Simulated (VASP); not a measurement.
## BaFeO3: equation of state with r2SCAN

Crystal: BaFeO3.

```
CELL_PARAMETERS angstrom
3.99302 0.00000 0.00000
0.00000 3.99302 0.00000
0.00000 0.00000 3.99302
ATOMIC_POSITIONS crystal
Ba 0.00000 0.00000 0.00000
Fe 0.50000 0.50000 0.50000
O 0.50000 0.00000 0.50000
O 0.00000 0.50000 0.50000
O 0.50000 0.50000 0.00000
```

```yaml
Program: VASP 6.6.1
Task: equation of state
Functional: r2SCAN
Potentials_or_basis: VASP PAW PBE potentials, release 64 (Ba_sv, Fe, O)
Cutoff: 520 eV
k_mesh: 7 × 7 × 7
Occupations: fermi-dirac, width 0.05 eV
Spin: collinear spin, ferromagnetic start
Starting_moments: "[0.0, 3.0, 0.0, 0.0, 0.0] μB"
Further_INCAR_settings: ALGO = Normal; EDIFF = 1e-06
```

```json
{
  "Equilibrium volume": "12.38 Å³/atom",
  "Bulk modulus": "161 GPa",
  "Pressure derivative of the bulk modulus": "5.6"
}
```

Energy against volume, from the lowest point:
```tsv
volume (Å³/atom)	energy (meV/atom)
12.213	0.75
12.473	0.00
12.733	4.40
13.253	26.29
13.513	42.67
13.773	61.94
```

All runs of the series together: 39 min on 1 thread of AMD EPYC 7R43 64-Core Processor (Zen 3) (shared host).

Caveat: the PAW data sets were made with another functional, which shifts forces and pressure a little. Spin-orbit coupling is left out, which matters for the levels of Ba.
